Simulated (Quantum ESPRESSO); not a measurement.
Runs of Quantum ESPRESSO 7.5 on BeSe. The structure is cubic, space group F-43m (No. 216). Conventional cell: a = 5.070 Å, b = 5.070 Å, c = 5.070 Å, α = 90.00°, β = 90.00°, γ = 90.00°. Se (site symmetry -43m) has 4 Be at 2.20 Å as nearest neighbours. Be (site symmetry -43m) is surrounded by 4 Se at 2.20 Å. 

```csv
level,potentials or basis,form of the LDA correlation,pressure (GPa)
BLYP,GBRV 1.5 PBE,-,8.8
AM05,GBRV 1.5 PBE,-,3.8
WC,GBRV 1.5 PBE,-,(b)
PBEsol,GBRV 1.5 PBEsol,-,(a)
LDA,GBRV 1.5 LDA,PZ81,0.7
```

Alike in all rows: task dielectric tensor; no spin polarisation; cell as given; k mesh 6 × 6 × 6, shifted; cutoff (eV) 612; smearing fermi-dirac 0.05 eV.

Estimate the missing entries.

(a) 3.1; (b) 3.7.

Caveats: the cell is more than 3 GPa from zero pressure, which shifts response properties (some runs); the potentials were made for another functional, which shifts forces and pressure (some runs).

Runs at the PBE level aren't shown here.

Time and hardware: 5 timed runs behind this (inputs of 2 atoms) took 2.1 to 2.3 min of wall time each (median 2.2 min), on one thread of Intel Xeon at 2.5 GHz (Skylake/Cascade Lake). The hosts were shared with other jobs, which can slow a run.
